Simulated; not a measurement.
# CaSi2 (R-3m): settings compared

Aim: see how the results for CaSi2 move with the level of theory and the settings. Levels: BLYP+D3(BJ), BLYP+D4, PBE. Tasks: relaxation of cell and atoms, single point.

Program: an electronic-structure code. These are calculated values, not measurements. Logs are shortened: lines on timing, memory, paths and dates and some standing lists are left out, and cuts for length are marked.

## Step 1: Starting point

The structure is trigonal, space group R-3m (No. 166). The conventional cell has a = 3.838 Å, b = 3.838 Å, c = 15.836 Å, α = 90.00°, β = 90.00°, γ = 120.00°. Around Ca (site symmetry -3m) lie 8 Si at 3.10 to 3.12 Å. Si (site symmetry 3m) has 3 Si at 2.41 Å as nearest neighbours.

The cell is a database's computed one.

## Step 2: Relaxation of cell and atoms, BLYP+D3(BJ)

input.yaml reads:

```yaml
crystal:
  lattice:
    - [1.9191307342, 1.108010646, 5.2785132902]
    - [-1.9191307342, 1.108010646, 5.2785132902]
    - [0.0, -2.216021292, 5.2785132902]
  atoms:
    - { symbol: Ca, position: [0.0, 0.0, 0.0] }
    - { symbol: Si, position: [0.19683955, 0.19683955, 0.19683955] }
    - { symbol: Si, position: [0.80316045, 0.80316045, 0.80316045] }
hamiltonian:
  xc: blyp
  pseudopotentials: { kind: paw }
  dispersion: d3bj
kpoints:
  mp_grid: { grid: [8, 8, 8] }
scf:
  occupations: { method: fermi_dirac, width: 0.05 }
output:
  forces: true
  stress: true
relax:
  f_tol: 0.01
  max_steps: 40
  cell: { stress_tol: 0.05 }
```

Potentials or basis: built-in PAW.

Run with:

```bash
$ dft run input.yaml --threads 2 --pin off --max-ram 5632MiB --backend cpu --events-out ev --progress --plain --runs-dir out
```

The log of the run:

```text
Warning: RAYON_NUM_THREADS=2 ignored (pool sized by the plan → 2); use --threads N
basis.fft_grid_basis auto: the FFT boxes are laid along the combinations [[1, 0, -1], [0, 1, -1], [0, 0, 1]] of the cell's own vectors, 3.838, 3.838 and 5.725 Å long. The dense box has 27×27×40 points. Along the cell's own vectors, as sized, it would have 40×40×40, 2.19 times as many. Of the 12 symmetry operations that the crystal satisfies within crystal.symmetry.tolerance (time reversal apart; of a slab, those that keep its plane) the dense box along the cell's own vectors carries 12, and the one as laid loses 8 of those. basis.fft_grid_basis: typed keeps the cell's own vectors: state it where this run's energies or levels are differenced outside the engine with another run's, or held beside a run that keeps those vectors.
Engine: dft, x86_64-unknown-linux-gnu
Pseudopotentials: kind: paw
Pseudopotential: Ca, paw, valence charge 10, recommended cutoff 420 eV (normal), Ca.paw
Pseudopotential: Si, paw, valence charge 4, recommended cutoff 420 eV (normal), Si.paw
Functional definition: BLYP
  parameter beta = 0.0042
  parameter a = 0.04918
  parameter b = 0.132
  parameter c = 0.2533
  parameter d = 0.349
  exchange = b88_x(beta = beta)
  correlation = lyp_c(a = a, b = b, c = c, d = d)
Crystal: 3 atoms, lattice volume = 67.346 Å³
Basis set: ecut = 420 eV, 1325 PW (Γ), FFT grids on a1−a3, a2−a3, a3, exchange–correlation on 54×54×80 points (8 copies of the dense FFT grid, shifted against one another)
Bands: 13, of which v1, the nominal top of the filled ones, is band 9 counted from 1 (8 counted from 0)
Symmetry: 12 space group operations
Space group: R-3m (ITA 166), of the structure as read, at distance tolerance 4.1e-5 Å
k-points: 65 of 512
Non-local potential: Ca, projectors of the file, l = 0: 3, l = 1: 2, l = 2: 2
Non-local potential: Si, projectors of the file, l = 0: 2, l = 1: 2, l = 2: 2
PAW form: soft (Blöchl's): semilocal exchange-correlation on the pseudo side does not see the compensation charge
PAW frozen core: Ca, regenerated for the run's functional, and the local potential with it (the file was generated under x = pbe(κ = 0.804, μ = 0.2195149727645171), c = pbe(β = 0.06672455060314922))
PAW frozen core: Si, regenerated for the run's functional, and the local potential with it (the file was generated under x = pbe(κ = 0.804, μ = 0.2195149727645171), c = pbe(β = 0.06672455060314922))
PAW one-centre angular grid: Ca, 110 points (default); XC on 64 Gauss nodes
PAW one-centre angular grid: Si, 110 points (default); XC on 64 Gauss nodes
Initial density: superposition of atomic densities (neutral atoms: chi_scale 0, normalization atom), corrected by the library's trained network
Initial wavefunctions: pseudopotential atomic-orbital guess
Functional: x = b88, c = lyp
SCF iter   1: F=—  HF=-3104.944815 eV  |F-HF|=—  |Δ(HF+E_count)|=         —  Δρ=7.58e-3  dr2=8.09e-2  ethr=1.77e-3  ⟨swp⟩=7.5  Hψ=6342  notcnv=0
preconditioner: auto → Kerker (q_TF=auto, 2.190 Å⁻¹)  [metal: Δε(μ)=0.039 eV  Ē_g=6.951 eV  σ=0.050 eV  W_gap=0.19  n_scr=14 (ndim 8)  ℏωp=14.3 eV  f_vac=0.000  D(μ)=0.68/eV (n_scr^D=2)]
SCF iter   2: F=—  HF=-3104.929526 eV  |F-HF|=—  |Δ(HF+E_count)|=   1.53e-2  Δρ=4.49e-3  dr2=2.99e-2  ethr=4.50e-4  ⟨swp⟩=1.1  Hψ=1375  notcnv=0
SCF iter   3: F=—  HF=-3104.921624 eV  |F-HF|=—  |Δ(HF+E_count)|=   7.90e-3  Δρ=7.64e-4  dr2=7.12e-4  ethr=1.66e-4  ⟨swp⟩=2.0  Hψ=1335  notcnv=0
SCF iter   4: F=—  HF=-3104.921880 eV  |F-HF|=—  |Δ(HF+E_count)|=   2.56e-4  Δρ=2.48e-4  dr2=5.30e-5  ethr=3.96e-6  ⟨swp⟩=2.0  Hψ=1142  notcnv=0
SCF iter   5: F=—  HF=-3104.921934 eV  |F-HF|=—  |Δ(HF+E_count)|=   5.41e-5  Δρ=6.58e-5  dr2=3.90e-6  ethr=2.95e-7  ⟨swp⟩=2.5  Hψ=1272  notcnv=0
[... 49 lines left out ...]
preconditioner: auto → Kerker (q_TF=auto, 2.208 Å⁻¹)  [metal: Δε(μ)=0.068 eV  Ē_g=6.991 eV  σ=0.050 eV  W_gap=0.32  n_scr=14 (ndim 8)  ℏωp=14.7 eV  f_vac=0.000  D(μ)=0.66/eV (n_scr^D=2)]
SCF iter   2: F=—  HF=-3104.956995 eV  |F-HF|=—  |Δ(HF+E_count)|=   1.41e-6  Δρ=1.95e-5  dr2=2.72e-8  ethr=5.71e-10  ⟨swp⟩=2.0  Hψ=1430  notcnv=0
SCF iter   3: F=—  HF=-3104.956995 eV  |F-HF|=—  |Δ(HF+E_count)|=   2.91e-7  Δρ=7.78e-7  dr2=1.84e-10  ethr=1.51e-10  ⟨swp⟩=2.0  Hψ=1436  notcnv=0
SCF iter   4: F=—  HF=-3104.956995 eV  |F-HF|=—  |Δ(HF+E_count)|=  6.56e-10  Δρ=2.24e-7  dr2=3.98e-11  ethr=1.00e-12  ⟨swp⟩=6.0  Hψ=3750  notcnv=0
SCF iter   5: F=-3104.956995 eV  HF=-3104.956995 eV  |F-HF|=1.82e-12  |Δ(HF+E_count)|=  2.64e-11  Δρ=5.22e-8  dr2=3.04e-12  ethr=1.00e-12  ⟨swp⟩=5.1  Hψ=3351  notcnv=0
SCF 6 converged in 5 iterations: F = -3104.956995 eV  dr2 = 3.04e-12
relax step   6: F+E_penalty+E_count = -3104.95699520 eV  Δ(F+E_penalty+E_count) = +3.105e-4 eV  max|allowed force component| = 5.044e-5 eV/Å  Δτ_max = 0.0000 Å  P = -0.007 GPa  Ω = 64.097 Å³  stress off target by 7.91e-3 GPa  SCF on the basis re-selected at this cell (its energy is not comparable with the rows above)  (5 SCF iters)
basis re-selected at this cell: Δ(F+E_penalty+E_count) = +3.105e-4 eV, ΔP = -0.008 GPa vs the last step (what re-selecting the basis moved, of the pressure what is left beyond the Pulay correction that the steps carried, after the strain that the cell walked since its last selection, with what the two solves' SCF thresholds leave and, on support functions, any second-order correction that the steps lacked; it is no measure of the basis error at this ecutwfc). This SCF's stress stands 7.91e-3 GPa from its target on what of the cell is left free (relax.cell.stress_tol is 5.00e-2 GPa) and its largest allowed force component is 5.04e-5 eV/Å (relax.f_tol is 1.00e-2 eV/Å): within both
SCF converged after 5 iterations
Free energy (F): -3104.956995 eV
Harris-Foulkes:  -3104.956995 eV  (|F-HF|=1.82e-12)
Internal energy: -3104.951410 eV  (E = F + TS)
E sigma→0 (E₀):  -3104.954202 eV
Entropy (-TS):   -0.005586 eV (-1.862 meV/atom)
Fermi energy:    8.333837 eV
--- Per-component energies (eV) ---
  E_band       = -111.848546
  E_kinetic    = 362.400636
  E_local      = -827.115528  (includes V_loc(G=0)·N_el)
  E_nonlocal   = 119.081467
  E_hartree    = 282.720365
  E_xc         = -245.450839
  E_vxc        = -261.192918  (∫ρ·V_xc dr)
  E_paw        = -1901.398706  (= ΣΔE_a)
  E_vpaw       = -70.462905  (= ΣTr[D̂ρ^β])
  E_aug_tail   = 0.000007  (compensation charges beyond the density's cutoff)
  E_ewald      = -892.873512
  E_disp       = -2.361964  (pairwise vdW)
  E_core_change = 0.046664  (= ΣΔE_core)
  E_smearing   = -0.005586  (= −TS)
  E_closure    = 0.000000  (closes the sum)
  Σ components = -3104.956995   (vs F -3104.956995, Δ=0.00e0)
--- Forces (eV/Å), atoms counted from 1 ---
  atom   1  Ca     0.00000000     0.00000000    -0.00000000
  atom   2  Si    -0.00000000     0.00000000     0.00005044
  atom   3  Si     0.00000000    -0.00000000    -0.00005044
  max |Σ_I F_I| component: 1.85e-17 eV/Å
--- Stress (GPa, compression-positive) ---
       -0.006303      -0.000000      -0.000000
       -0.000000      -0.006303      -0.000000
       -0.000000      -0.000000      -0.007911
  P = ⅓ Tr σ = -0.0068 GPa (-0.068 kbar)
--- Relaxed structure (5 steps of the walk, 5 accepted, 1 SCFs on fresh bases) ---
  F+E_penalty+E_count = -3104.95699520 eV   max|allowed force component| = 5.044e-5 eV/Å   (the final SCF, on the basis selected at the relaxed cell)
  cell:  # Å, volume = 64.0974 Å³
    - [1.8925465215567157, 1.09266224367466, 5.166027672363362]
    - [-1.8925465215567157, 1.09266224367466, 5.166027672363362]
    - [-2.414708190962813e-35, -2.1853244873493187, 5.166027672363362]
  atoms:
    - { symbol: Ca, position: [-7.303081087023616e-20, -7.30308108702361e-20, -7.303081087023606e-20] }
    - { symbol: Si, position: [0.19834196900477302, 0.19834196900477302, 0.19834196900477305] }
    - { symbol: Si, position: [0.8016580309952269, 0.8016580309952269, 0.801658030995227] }
```

Wall time 4.4 s (2 threads of Intel Xeon 6975P-C (Granite Rapids), shared host); peak memory 0.42 GiB.

Results:

| Property | Result |
| --- | --- |
| Free energy | -3104.9570 eV |
| Relaxed volume | 21.37 Å³/atom |
| Relaxed cell | a = 5.609 Å, b = 5.609 Å, c = 5.609 Å, α = 39.44°, β = 39.44°, γ = 39.44° |
| Space group after relaxing (to 0.05 Å) | R-3m (No. 166) |
| Energy gained by relaxing | 11.7 meV/atom |
| Ionic steps | 6 |
| Pressure after relaxing | 0.0 GPa |

The path:
| step | energy change (eV) | largest force (eV/Å) | volume (Å³) |
| --- | --- | --- | --- |
| 1 | 0.0000 | 0.1853 | 67.35 |
| 2 | -0.0290 | 0.2628 | 63.31 |
| 3 | -0.0352 | 0.0277 | 64.25 |
| 4 | -0.0353 | 0.0112 | 64.15 |
| 5 | -0.0354 | 0.0001 | 64.10 |
| 6 | -0.0351 | 0.0001 | 64.10 |

Final structure:
```
Ca Si
1.0
     1.89255    1.09266    5.16603
    -1.89255    1.09266    5.16603
     0.00000   -2.18532    5.16603
Ca Si
1 2
Direct
  0.00000 0.00000 0.00000
  0.19834 0.19834 0.19834
  0.80166 0.80166 0.80166
```

Caveat: the plane-wave basis is chosen anew once the cell has moved, so the energies of steps on either side of that aren't comparable; the PAW data sets come from PBE, with cores solved anew for the run's functional, which leaves a small shift of forces and pressure.

## Step 3: Relaxation of cell and atoms, BLYP+D4

Changes to input.yaml since step 2:

```diff
@@ -12,3 +12,3 @@
   pseudopotentials: { kind: paw }
-  dispersion: d3bj
+  dispersion: d4
 kpoints:
```

Potentials or basis: built-in PAW.

Run with:

```bash
$ dft run input.yaml --threads 2 --pin off --max-ram 5632MiB --backend cpu --events-out ev --progress --plain --runs-dir out
```

It took 3.3 s on 2 threads of Intel Xeon 6975P-C (Granite Rapids), shared host; peak memory 0.41 GiB.

It converged, with:

```
Free energy                            : -3104.0709 eV
Relaxed volume                         : 22.13 Å³/atom
Relaxed cell                           : a = 5.676 Å, b = 5.676 Å, c = 5.676 Å, α = 39.43°, β = 39.43°, γ = 39.43°
Space group after relaxing (to 0.05 Å) : R-3m (No. 166)
Energy gained by relaxing              : 2.2 meV/atom
Ionic steps                            : 4
Pressure after relaxing                : 0.0 GPa
Largest force after relaxing           : 0.006 eV/Å
```

Forces in eV/Å, atoms in the order of the input:
```
Ca   0.000  0.000  0.000
Si   0.000  0.000  0.006
Si   0.000  0.000 -0.006
```

Step by step:
| step | energy change (eV) | largest force (eV/Å) | volume (Å³) |
| --- | --- | --- | --- |
| 1 | 0.0000 | 0.2110 | 67.35 |
| 2 | -0.0052 | 0.0779 | 65.88 |
| 3 | -0.0066 | 0.0065 | 66.39 |
| 4 | -0.0065 | 0.0065 | 66.39 |

Final structure:
```xyz
3
Lattice="1.9146 1.1054 5.2280 -1.9146 1.1054 5.2280 0.0000 -2.2108 5.2280" Properties=species:S:1:pos:R:3 pbc="T T T"
Ca    0.0000    0.0000    0.0000
Si    0.0000    0.0000    3.1058
Si    0.0000    0.0000   12.5782
```

Caveat: the plane-wave basis is chosen anew once the cell has moved, so the energies of steps on either side of that aren't comparable; the PAW data sets come from PBE, with cores solved anew for the run's functional, which leaves a small shift of forces and pressure.

## Step 4: Single point, PBE

Changes to input.yaml since step 3:

```diff
@@ -10,5 +10,4 @@
 hamiltonian:
-  xc: blyp
+  xc: pbe
   pseudopotentials: { kind: paw }
-  dispersion: d4
 kpoints:
@@ -16,3 +15,3 @@
 scf:
-  occupations: { method: fermi_dirac, width: 0.05 }
+  occupations: { method: gaussian, width: 0.029 }
 output:
@@ -20,5 +19,6 @@
   stress: true
-relax:
-  f_tol: 0.01
-  max_steps: 40
-  cell: { stress_tol: 0.05 }
+  eigenvalues: true
+  write_density: true
+  write_potential: true
+  elf: true
+  volumetric_format: npy
```

Potentials or basis: built-in PAW.

Run with:

```bash
$ dft run input.yaml --threads 2 --pin off --max-ram 5632MiB --backend cpu --events-out ev --progress --plain --runs-dir out
```

The log of the run:

```text
Warning: RAYON_NUM_THREADS=2 ignored (pool sized by the plan → 2); use --threads N
basis.fft_grid_basis auto: the FFT boxes are laid along the combinations [[1, -1, 0], [0, 1, 0], [0, -1, 1]] of the cell's own vectors, 3.838, 5.725 and 3.838 Å long. The dense box has 27×40×27 points. Along the cell's own vectors, as sized, it would have 40×40×40, 2.19 times as many. Of the 12 symmetry operations that the crystal satisfies within crystal.symmetry.tolerance (time reversal apart; of a slab, those that keep its plane) the dense box along the cell's own vectors carries 12, and the one as laid loses 8 of those. basis.fft_grid_basis: typed keeps the cell's own vectors: state it where this run's energies or levels are differenced outside the engine with another run's, or held beside a run that keeps those vectors. Those combinations have planes normal to reciprocal vector 3, as the cell's own vectors have. Each planar average written beside output.write_density, output.write_potential has a row for each plane of the box: 27. The volumetric files lie along those combinations, not along the cell's own vectors: a cube or XSF file states them, and fields.json those of NumPy files.
Engine: dft, x86_64-unknown-linux-gnu
Pseudopotentials: kind: paw
Pseudopotential: Ca, paw, valence charge 10, recommended cutoff 420 eV (normal), Ca.paw
Pseudopotential: Si, paw, valence charge 4, recommended cutoff 420 eV (normal), Si.paw
Functional definition: PBE
  parameter kappa = 0.804
  parameter beta = 0.06672455060314922
  exchange = pbe_x(kappa = kappa, mu = beta*pi^2/3)
  correlation = pbe_c(beta = beta)
Crystal: 3 atoms, lattice volume = 67.346 Å³
Basis set: ecut = 420 eV, 1325 PW (Γ), FFT grids on a1−a2, a2, −a2+a3, exchange–correlation on 54×80×54 points (8 copies of the dense FFT grid, shifted against one another)
Bands: 13, of which v1, the nominal top of the filled ones, is band 9 counted from 1 (8 counted from 0)
Symmetry: 12 space group operations
Space group: R-3m (ITA 166), of the structure as read, at distance tolerance 4.1e-5 Å
k-points: 65 of 512
Non-local potential: Ca, projectors of the file, l = 0: 3, l = 1: 2, l = 2: 2
Non-local potential: Si, projectors of the file, l = 0: 2, l = 1: 2, l = 2: 2
PAW form: soft (Blöchl's): semilocal exchange-correlation on the pseudo side does not see the compensation charge
PAW one-centre angular grid: Ca, 110 points (default); XC on 64 Gauss nodes
PAW one-centre angular grid: Si, 110 points (default); XC on 64 Gauss nodes
Initial density: superposition of atomic densities (neutral atoms: chi_scale 0, normalization atom), corrected by the library's trained network
Initial wavefunctions: pseudopotential atomic-orbital guess
Functional: x = pbe(κ = 0.804, μ = 0.2195149727645171), c = pbe(β = 0.06672455060314922)
SCF iter   1: F=—  HF=-3089.628400 eV  |F-HF|=—  |Δ(HF+E_count)|=         —  Δρ=1.81e-3  dr2=4.79e-3  ethr=1.77e-3  ⟨swp⟩=7.7  Hψ=6311  notcnv=0
preconditioner: auto → none  [insulator: Δε(μ)=0.053 eV  Ē_g=6.890 eV  σ=0.029 eV  W_gap=0.58  n_scr=14 (ndim 8)  ℏωp=14.3 eV  f_vac=0.000  D(μ)=1.14/eV (n_scr^D=2)  ε∞_Penn≈5.3]
SCF iter   2: F=—  HF=-3089.628324 eV  |F-HF|=—  |Δ(HF+E_count)|=   7.62e-5  Δρ=1.01e-3  dr2=1.24e-3  ethr=2.66e-5  ⟨swp⟩=2.2  Hψ=1856  notcnv=0  defer=3
SCF iter   3: F=—  HF=-3089.628130 eV  |F-HF|=—  |Δ(HF+E_count)|=   1.93e-4  Δρ=4.97e-4  dr2=1.57e-4  ethr=6.89e-6  ⟨swp⟩=2.2  Hψ=1373  notcnv=0  defer=3
SCF iter   4: F=—  HF=-3089.628212 eV  |F-HF|=—  |Δ(HF+E_count)|=   8.19e-5  Δρ=1.08e-4  dr2=1.06e-5  ethr=8.75e-7  ⟨swp⟩=2.5  Hψ=1096  notcnv=0  defer=3
SCF iter   5: F=—  HF=-3089.628211 eV  |F-HF|=—  |Δ(HF+E_count)|=   1.76e-6  Δρ=1.74e-5  dr2=2.47e-7  ethr=5.88e-8  ⟨swp⟩=2.0  Hψ=1062  notcnv=0  defer=3
SCF iter   6: F=-3089.628211 eV  HF=-3089.628211 eV  |F-HF|=4.87e-9  |Δ(HF+E_count)|=   2.50e-7  Δρ=2.80e-6  dr2=9.63e-9  ethr=5.56e-10  ⟨swp⟩=9.2  Hψ=6084  notcnv=0
SCF 1 converged in 6 iterations: F = -3089.628211 eV  dr2 = 9.63e-9
SCF converged after 6 iterations
Free energy (F): -3089.628211 eV
Harris-Foulkes:  -3089.628211 eV  (|F-HF|=4.87e-9)
Internal energy: -3089.627783 eV  (E = F + TS)
E sigma→0 (E₀):  -3089.627997 eV
Entropy (-TS):   -0.000428 eV (-0.143 meV/atom)
Fermi energy:    7.372298 eV
--- Per-component energies (eV) ---
  E_band       = -127.755295
  E_kinetic    = 358.846547
  E_local      = -839.740249  (includes V_loc(G=0)·N_el)
  E_nonlocal   = 115.291906
  E_hartree    = 286.167909
  E_xc         = -247.991314
  E_vxc        = -265.202857  (∫ρ·V_xc dr)
  E_paw        = -1883.705761  (= ΣΔE_a)
  E_vpaw       = -69.284310  (= ΣTr[D̂ρ^β])
  E_aug_tail   = 0.000007  (compensation charges beyond the density's cutoff)
  E_ewald      = -878.496827
  E_smearing   = -0.000428  (= −TS)
  E_closure    = -0.000000  (closes the sum)
  Σ components = -3089.628211   (vs F -3089.628211, Δ=0.00e0)
--- Forces (eV/Å), atoms counted from 1 ---
  atom   1  Ca    -0.00000000     0.00000000     0.00000000
  atom   2  Si     0.00000000     0.00000000     0.12426435
  atom   3  Si     0.00000000    -0.00000000    -0.12426435
  max |Σ_I F_I| component: 2.08e-17 eV/Å
--- Stress (GPa, compression-positive) ---
        0.374148      -0.000000      -0.000000
       -0.000000       0.374148       0.000000
       -0.000000       0.000000       0.344328
  P = ⅓ Tr σ = 0.3642 GPa (3.642 kbar)
--- Band table (eV; the first three rows and the last of 65) ---
  k-point 0: bands = ["-33.7030", "-14.7448", "-14.6915", "-14.6915", "-3.8723", "3.0751", "4.9798", "6.3431", "6.3431", "9.2628", "10.2841", "10.2841", "10.2869"]
  k-point 1: bands = ["-33.7012", "-14.7412", "-14.7132", "-14.6965", "-3.6776", "3.0355", "5.2089", "5.2928", "6.0367", "9.4996", "9.8763", "10.0948", "10.7325"]
  k-point 2: bands = ["-33.6967", "-14.7650", "-14.7324", "-14.7084", "-3.1113", "2.4953", "4.1796", "5.4740", "5.8034", "8.4992", "9.1250", "10.4203", "10.4975"]
  k-point 64: bands = ["-33.7029", "-14.7571", "-14.6917", "-14.6917", "-3.5817", "1.4976", "6.6633", "6.6633", "7.7717", "8.7912", "9.0708", "9.0708", "9.9982"]
```

rho_z.tsv:

```text
# z_ang	rho[e/angstrom^3]
# format = dft-planar-average/11
# lattice	1.919130734	1.108010646	5.278513290
# lattice	-1.919130734	1.108010646	5.278513290
# lattice	0.000000000	-2.216021292	5.278513290
# sites	3
# site	20	0.000000000	0.000000000	0.000000000
# site	14	0.000000000	0.000000000	3.117060542
# site	14	0.000000000	0.000000000	12.718479328
0.000000	5.747014e-1
0.212030	5.566167e-1
0.424060	5.055006e-1
0.636090	4.309665e-1
0.848120	3.479051e-1
1.060150	2.718857e-1
1.272180	2.133147e-1
1.484210	1.747572e-1
1.696240	1.527449e-1
1.908270	1.414717e-1
2.120300	1.357082e-1
2.332330	1.321843e-1
2.544360	1.296519e-1
2.756390	1.281774e-1
2.968420	1.281774e-1
3.180450	1.296519e-1
3.392480	1.321843e-1
3.604510	1.357082e-1
3.816540	1.414717e-1
4.028570	1.527449e-1
4.240600	1.747572e-1
4.452630	2.133147e-1
4.664660	2.718857e-1
4.876690	3.479051e-1
5.088720	4.309665e-1
5.300750	5.055006e-1
5.512780	5.566167e-1
```

Wall time 1.2 s (2 threads of Intel Xeon 6975P-C (Granite Rapids), shared host); peak memory 0.39 GiB.

Results:

| Quantity | Value |
| --- | --- |
| Free energy | -3089.6282 eV |
| Pressure | 0.4 GPa |
| Largest force | 0.124 eV/Å |
| Band gap on the k mesh | none (metal or under the smearing width) |

Forces on the atoms (eV/Å):
```
Ca   0.000  0.000  0.000
Si   0.000  0.000  0.124
Si   0.000  0.000 -0.124
```

(Part 1 of 2 ends here.)
